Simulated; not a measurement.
The system is Li2O.

```
O Li
1.0
     0.00000    2.32685    2.32685
     2.32685    0.00000    2.32685
     2.32685    2.32685    0.00000
O Li
1 2
Direct
  0.00000 0.00000 0.00000
  0.25000 0.25000 0.25000
  0.75000 0.75000 0.75000
```

The cell comes from a database or a generator and needn't be the stable form of this composition.

Base run:

- Program: an electronic-structure code
- Functional: PBEsol
- Potentials or basis: all-electron LAPW, scalar-relativistic
- Cutoff: 253 eV (chosen from the basis error)
- Basis error allowed: 0.002 eV/atom
- k mesh: 10 × 10 × 10
- Occupations: fermi-dirac, width 0.05 eV
- Spin: no spin polarisation

Its results: band gap on the k mesh 4.79 eV, indirect (least direct gap 5.00 eV); pressure -3.7 GPa.

**Question.** The run is repeated on the same cell with these changes: functional from PBEsol to LDA. What comes out?

**Answer.** Band gap on the k mesh 4.77 eV, indirect (least direct gap 5.08 eV); pressure -7.9 GPa.

LDA binds more tightly than PBEsol, so the same cell stands under less pressure.

Wall-clock times with 3 atoms in the input: LDA band structure, 2.9 s; PBEsol band structure, 2.9 s. They ran on 2 threads of Arm Neoverse V1. This isn't a like-for-like benchmark. The hosts were shared, so the times are rough. The program was a development build.
